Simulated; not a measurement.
# HoSb (Fm-3m): reference runs, part 2 of 2

Earlier steps stand in the parts before.

## (3) Single point, PBE, collinear spin, ferromagnetic start (atoms moved at random, drawn with an rms of 0.05 Å)

input.yaml

```yaml
crystal:
  lattice:
    - [0.0, 3.065, 3.065]
    - [3.065, 0.0, 3.065]
    - [3.065, 3.065, 0.0]
  atoms:
    - { symbol: Ho, position: [0.007647, -0.004368, -0.00193], spin: 4.0 }
    - { symbol: Sb, position: [0.512479, 0.493596, 0.496385] }
hamiltonian:
  xc: pbe
  pseudopotentials: { kind: paw }
magnetization:
  spin_polarized: true
kpoints:
  mp_grid: { grid: [8, 8, 8] }
scf:
  occupations: { method: fermi_dirac, width: 0.05 }
output:
  forces: true
  stress: true
  eigenvalues: true
```

Potentials or basis: built-in PAW.

Launch:

```sh
> dft run input.yaml --threads 2 --pin off --max-ram 5120MiB --backend cpu --events-out ev --progress --plain --runs-dir out
```

The log of the run:

```text
Warning: where this run starts from atoms, the 4f shell of Ho (site 0, from 0) starts with a moment of 3.52 μB, by Hund's first rule and in the place of the 4.00 μB that the deck gives it, the electrons of either spin spread evenly over its orbitals. The first iterations hold it so, then one of them chooses the order of the orbitals in the run's own bands; that SCF has its whole band count from the start. To start from spheres of the given moment, with no order chosen, type scf.initial_density.shell_occupations: []
Warning: RAYON_NUM_THREADS=2 ignored (pool sized by the plan → 2); use --threads N
Engine: dft, x86_64-unknown-linux-gnu
Pseudopotentials: kind: paw
Pseudopotential: Ho, paw, valence charge 21, recommended cutoff 420 eV (normal), Ho.paw
Pseudopotential: Sb, paw, valence charge 15, recommended cutoff 420 eV (normal), Sb.paw
Functional definition: PBE
  parameter kappa = 0.804
  parameter beta = 0.06672455060314922
  exchange = pbe_x(kappa = kappa, mu = beta*pi^2/3)
  correlation = pbe_c(beta = beta)
Crystal: 2 atoms, lattice volume = 57.587 Å³
Basis set: ecut = 420 eV, 1139 PW (Γ), exchange–correlation on 60×60×60 points (8 copies of the dense FFT grid, shifted against one another)
Bands: 24, of which v1, the nominal top of the filled ones, is band 18 counted from 1 (17 counted from 0)
Symmetry: 1 space group operations
Space group: P1 (ITA 1), of the structure as read, at distance tolerance 3.9e-5 Å
Magnetic group: BNS 1.1 (UNI 1), of the structure as read, at distance tolerance 3.9e-5 Å
k-points: 260 of 512 (time reversal used)
Non-local potential: Ho, projectors of the file, l = 0: 3, l = 1: 2, l = 2: 2, l = 3: 3
Non-local potential: Sb, projectors of the file, l = 0: 2, l = 1: 2, l = 2: 2, l = 3: 2
PAW form: soft (Blöchl's): semilocal exchange-correlation on the pseudo side does not see the compensation charge
PAW one-centre angular grid: Ho, 590 points (default); XC on 64 Gauss nodes
PAW one-centre angular grid: Sb, 590 points (default); XC on 64 Gauss nodes
Initial density: superposition of atomic densities (chi_scale 0.1, normalization cell, long waves kept (reshape's long-wave potential 0.00 eV rms))
Initial wavefunctions: pseudopotential atomic-orbital guess
Functional: x = pbe(κ = 0.804, μ = 0.2195149727645171), c = pbe(β = 0.06672455060314922)
SCF iter   1: F=—  HF=-17807.150799 eV  |F-HF|=—  |Δ(HF+E_count)|=         —  Δρ=2.53e-2 (↑2.53e-2 ↓2.27e-2)  dr2=2.07e0  dr2_m=2.83e-3  M=3.535 μB ∫|m|=3.535 μB  β_m=0.30  ethr=3.10e-3  ⟨swp⟩=5.3  Hψ=52565  notcnv=0
preconditioner: auto → Kerker (q_TF=auto, 2.523 Å⁻¹)  [metal: Δε(μ)=0.021 eV  Ē_g=15.433 eV  σ=0.050 eV  W_gap=0.11  n_scr=14 (ndim 8)  ℏωp=28.5 eV  f_vac=0.000  D(μ)=10.92/eV (n_scr^D=180)]
spin=Collinear: Kerker preconditioning applied to the charge; magnetization (m = ρ↑ − ρ↓) channel mixes plain (no charge-response kernel on spin).
SCF iter   2: F=—  HF=-17805.364695 eV  |F-HF|=—  |Δ(HF+E_count)|=    1.79e0  Δρ=1.57e-2 (↑1.57e-2 ↓1.33e-2)  dr2=7.80e-1  dr2_m=5.54e-3  M=3.577 μB ∫|m|=3.577 μB  β_m=0.44  ethr=3.10e-3  ⟨swp⟩=3.0  Hψ=24548  notcnv=0  defer=70
SCF iter   3: F=—  HF=-17805.113983 eV  |F-HF|=—  |Δ(HF+E_count)|=   2.51e-1  Δρ=8.35e-3 (↑8.35e-3 ↓6.29e-3)  dr2=1.87e-1  dr2_m=2.30e-3  M=3.601 μB ∫|m|=3.601 μB  β_m=0.45  ethr=2.17e-3  ⟨swp⟩=3.5  Hψ=28049  notcnv=0  defer=2
SCF iter   4: F=—  HF=-17805.247265 eV  |F-HF|=—  |Δ(HF+E_count)|=   1.33e-1  Δρ=6.32e-3 (↑2.59e-3 ↓6.32e-3)  dr2=1.85e-2  dr2_m=4.26e-3  M=3.660 μB ∫|m|=3.660 μB  β_m=0.72  ethr=5.19e-4  ⟨swp⟩=3.0  Hψ=26961  notcnv=0  defer=2
SCF iter   5: F=—  HF=-17805.259101 eV  |F-HF|=—  |Δ(HF+E_count)|=   1.18e-2  Δρ=6.75e-3 (↑1.33e-3 ↓6.75e-3)  dr2=2.48e-2  dr2_m=5.17e-3  M=3.721 μB ∫|m|=3.721 μB  β_m=0.33  ethr=5.15e-5  ⟨swp⟩=2.0  Hψ=29021  notcnv=0
SCF iter   6: F=—  HF=-17805.168792 eV  |F-HF|=—  |Δ(HF+E_count)|=   9.03e-2  Δρ=2.92e-3 (↑1.33e-3 ↓2.92e-3)  dr2=2.52e-3  dr2_m=1.77e-3  M=3.747 μB ∫|m|=3.747 μB  β_m=0.75  ethr=5.15e-5  ⟨swp⟩=2.9  Hψ=26428  notcnv=0
SCF iter   7: F=—  HF=-17805.145153 eV  |F-HF|=—  |Δ(HF+E_count)|=         —  Δρ=1.75e-2 (↑6.26e-4 ↓1.75e-2)  dr2=1.91e-2  dr2_m=4.07e-2  M=3.725 μB ∫|m|=3.735 μB  β_m=0.75  ethr=7.00e-6  ⟨swp⟩=2.4  Hψ=29437  notcnv=0
Mixer restart at iter 7: flushing history
iteration 7: the lowest order of the open f orbitals that was found in this iteration's bands is taken; the next order that was found lies 2 meV over it there
SCF iter   8: F=—  HF=-17805.759251 eV  |F-HF|=—  |Δ(HF+E_count)|=         —  Δρ=1.20e-2 (↑1.08e-3 ↓1.20e-2)  dr2=6.83e-2  dr2_m=1.88e-2  M=3.823 μB ∫|m|=3.831 μB  β_m=0.75  ethr=7.00e-6  ⟨swp⟩=2.8  Hψ=26480  notcnv=0  defer=1
Mixer restart at iter 8: flushing history
[... 21 lines left out ...]
SCF iter  29: F=—  HF=-17805.817169 eV  |F-HF|=—  |Δ(HF+E_count)|=   1.03e-6  Δρ=1.91e-5 (↑3.57e-6 ↓1.91e-5)  dr2=8.58e-8  dr2_m=4.23e-8  M=3.757 μB ∫|m|=3.770 μB  β_m=0.87  ethr=1.65e-11  ⟨swp⟩=3.6  Hψ=33229  notcnv=0  defer=2
SCF iter  30: F=—  HF=-17805.817168 eV  |F-HF|=—  |Δ(HF+E_count)|=   8.83e-7  Δρ=2.55e-5 (↑2.05e-6 ↓2.55e-5)  dr2=8.28e-8  dr2_m=8.46e-8  M=3.757 μB ∫|m|=3.771 μB  β_m=0.65  ethr=1.65e-11  ⟨swp⟩=3.1  Hψ=28248  notcnv=0  defer=2
SCF iter  31: F=—  HF=-17805.817169 eV  |F-HF|=—  |Δ(HF+E_count)|=   1.64e-6  Δρ=8.16e-6 (↑1.53e-6 ↓8.16e-6)  dr2=2.30e-8  dr2_m=7.66e-9  M=3.757 μB ∫|m|=3.770 μB  β_m=0.88  ethr=1.65e-11  ⟨swp⟩=3.6  Hψ=29447  notcnv=0  defer=2
SCF iter  32: F=—  HF=-17805.817170 eV  |F-HF|=—  |Δ(HF+E_count)|=   2.51e-7  Δρ=6.65e-6 (↑3.93e-7 ↓6.65e-6)  dr2=3.10e-9  dr2_m=5.86e-9  M=3.757 μB ∫|m|=3.770 μB  β_m=0.94  ethr=1.65e-11  ⟨swp⟩=3.6  Hψ=29608  notcnv=0  defer=2
SCF iter  33: F=—  HF=-17805.817170 eV  |F-HF|=—  |Δ(HF+E_count)|=   6.92e-8  Δρ=3.87e-6 (↑7.79e-7 ↓3.87e-6)  dr2=5.64e-9  dr2_m=1.60e-9  M=3.757 μB ∫|m|=3.770 μB  β_m=0.97  ethr=8.62e-12  ⟨swp⟩=3.0  Hψ=25317  notcnv=0  defer=2
SCF iter  34: F=-17805.817170 eV  HF=-17805.817170 eV  |F-HF|=3.22e-9  |Δ(HF+E_count)|=   2.12e-8  Δρ=3.53e-6 (↑4.05e-7 ↓3.53e-6)  dr2=6.18e-9  dr2_m=1.66e-9  M=3.757 μB ∫|m|=3.770 μB  ethr=8.62e-12  ⟨swp⟩=2.5  Hψ=49556  notcnv=0
SCF 1 converged in 34 iterations: F = -17805.817170 eV  dr2 = 6.18e-9
SCF converged after 34 iterations
Magnetization: 3.7571 μB (19.8786 up, 16.1214 down)
Absolute magnetization: 3.7640 μB (∫|ρ↑−ρ↓|, with the PAW one-centre terms)
Spin contamination: 0.0356 ħ² per cell (⟨S²⟩ above its minimum at these occupations)
Per-site moments (μB) at R_I (Å): [(3.70040147975574, 1.2596192375609532), (0.0053696673685414776, 1.2596192375609532)]
Free energy (F): -17805.817170 eV
Harris-Foulkes:  -17805.817170 eV  (|F-HF|=3.22e-9)
Internal energy: -17805.787923 eV  (E = F + TS)
E sigma→0 (E₀):  -17805.802546 eV
Entropy (-TS):   -0.029247 eV (-14.624 meV/atom)
Fermi energy:    11.325131 eV
--- Per-component energies (eV) ---
  E_band       = -146.708262
  E_kinetic    = 580.708060
  E_local      = -5446.533145  (includes V_loc(G=0)·N_el)
  E_nonlocal   = 985.591459
  E_hartree    = 2379.203546
  E_xc         = -334.960971
  E_vxc        = -322.129578  (∫ρ·V_xc dr)
  E_paw        = -11577.073226  (= ΣΔE_a)
  E_vpaw       = -702.746235  (= ΣTr[D̂ρ^β])
  E_aug_tail   = 0.000034  (compensation charges beyond the density's cutoff)
  E_ewald      = -4392.723679
  E_smearing   = -0.029247  (= −TS)
  E_closure    = -0.000000  (closes the sum)
  Σ components = -17805.817170   (vs F -17805.817170, Δ=0.00e0)
--- Forces (eV/Å), atoms counted from 1 ---
  atom   1  Ho    -0.05880715     0.04966949     0.04477035
  atom   2  Sb     0.05880654    -0.04966897    -0.04476992
  max |Σ_I F_I| component: 6.07e-7 eV/Å
--- Stress (GPa, compression-positive) ---
        3.364405      -0.198315      -0.162680
       -0.198291       3.361032       0.163041
       -0.162943       0.162869       3.276812
  P = ⅓ Tr σ = 3.3341 GPa (33.341 kbar)
--- Band table (eV; the first three rows and the last of 520) ---
  k-point 0 ↑: bands = ["-36.8020", "-16.2854", "-16.2822", "-16.2526", "-16.2507", "-16.2453", "-11.6888", "-11.6806", "-11.6694", "1.7192", "7.8612", "7.8985", "7.8991", "8.0794", "8.7061", "8.7948", "8.8423", "12.7462", "12.7525", "12.7681", "13.2200", "13.2269", "13.2327", "13.9806"]
  k-point 1 ↑: bands = ["-36.8016", "-16.2868", "-16.2837", "-16.2525", "-16.2504", "-16.2449", "-11.6961", "-11.6856", "-11.6695", "1.8966", "7.8667", "7.8951", "7.8993", "8.0766", "8.7080", "8.7975", "8.8373", "11.2970", "11.8547", "11.8617", "13.5182", "13.5243", "13.6876", "15.0544"]
  k-point 2 ↑: bands = ["-36.8005", "-16.2903", "-16.2873", "-16.2521", "-16.2496", "-16.2439", "-11.7338", "-11.6816", "-11.6657", "2.3826", "7.8778", "7.8876", "7.9024", "8.0624", "8.7004", "8.8054", "8.8233", "9.5697", "10.8967", "10.9028", "13.9313", "14.0905", "14.0969", "16.7518"]
  k-point 259 ↓: bands = ["-35.1924", "-16.2922", "-16.2902", "-16.2505", "-16.2474", "-16.2435", "-10.6582", "-10.5207", "-10.5123", "3.4081", "7.5005", "10.1786", "10.1813", "10.5742", "10.5908", "10.6006", "11.3506", "11.8397", "11.8859", "11.9229", "15.5741", "15.7803", "15.7906", "15.8116"]
```

Run time: 3.2 min. Hardware: 2 threads of Intel Xeon Platinum 8259CL at 2.50GHz (Skylake/Cascade Lake), shared host; peak memory 0.82 GiB.

What came out:

| Item | Value |
| --- | --- |
| Free energy | -17805.8172 eV |
| Pressure | 3.3 GPa |
| Band gap on the k mesh | none (metal or under the smearing width) |
| Net moment | 3.76 μB per cell |
| Absolute moment | 3.76 μB per cell |
| Site moments | Ho +3.70; Sb +0.01 μB |

Levels at points of the mesh, in eV from the Fermi level:
Spin up:
```tsv
k point	band 16	band 17	band 18	band 19	band 20	band 21	band 22	band 23	band 24
(0.00, 0.00, 0.00)	-2.53	-2.48	1.42	1.43	1.44	1.89	1.90	1.91	2.66
(0.00, 0.00, -0.50)	-2.53	-2.50	-2.50	-1.27	-1.26	4.05	4.05	4.09	4.12
(0.00, -0.50, 0.00)	-2.53	-2.51	-2.50	-1.27	-1.26	4.04	4.05	4.09	4.12
(0.00, -0.50, -0.50)	-2.51	-2.50	-2.40	-0.11	-0.09	0.17	3.19	3.64	4.89
(-0.50, 0.00, 0.00)	-2.53	-2.49	-2.48	-1.27	-1.27	4.04	4.05	4.07	4.12
(-0.50, 0.00, -0.50)	-2.51	-2.50	-2.40	-0.11	-0.09	0.17	3.19	3.64	4.89
(-0.50, -0.50, 0.00)	-2.54	-2.52	-2.40	-0.10	-0.10	0.17	3.18	3.64	4.88
(-0.50, -0.50, -0.50)	-2.53	-2.50	-2.50	-1.27	-1.26	4.05	4.05	4.09	4.12
```
Spin down:
| k point | band 12 | band 13 | band 14 | band 15 | band 16 | band 17 | band 18 | band 19 | band 20 | band 21 |
| --- | --- | --- | --- | --- | --- | --- | --- | --- | --- | --- |
| (0.00, 0.00, 0.00) | -0.80 | -0.73 | -0.26 | 0.15 | 0.55 | 0.59 | 1.67 | 1.76 | 1.87 | 2.17 |
| (0.00, 0.00, -0.50) | -1.15 | -1.14 | -0.75 | -0.73 | -0.72 | 0.03 | 0.51 | 0.56 | 0.60 | 4.25 |
| (0.00, -0.50, 0.00) | -1.15 | -1.14 | -0.78 | -0.73 | -0.73 | 0.03 | 0.55 | 0.59 | 0.60 | 4.23 |
| (0.00, -0.50, -0.50) | -1.00 | -0.75 | -0.73 | -0.48 | -0.08 | 0.34 | 0.36 | 0.57 | 0.60 | 0.91 |
| (-0.50, 0.00, 0.00) | -1.15 | -1.15 | -0.74 | -0.72 | -0.70 | 0.05 | 0.48 | 0.53 | 0.55 | 4.28 |
| (-0.50, 0.00, -0.50) | -1.00 | -0.74 | -0.73 | -0.48 | -0.08 | 0.34 | 0.36 | 0.57 | 0.60 | 0.91 |
| (-0.50, -0.50, 0.00) | -0.91 | -0.91 | -0.75 | -0.24 | -0.15 | 0.18 | 0.36 | 0.54 | 0.77 | 0.87 |
| (-0.50, -0.50, -0.50) | -1.15 | -1.14 | -0.75 | -0.73 | -0.72 | 0.03 | 0.51 | 0.56 | 0.60 | 4.25 |

Caveat: the magnetic or orbital state may not be the lowest; spin-orbit coupling is left out, which moves the levels of the heavy elements; without U or exact exchange the f levels are misplaced, which can close gaps and shift moments and volumes. The state reached can hang on the start; a lower one may exist.
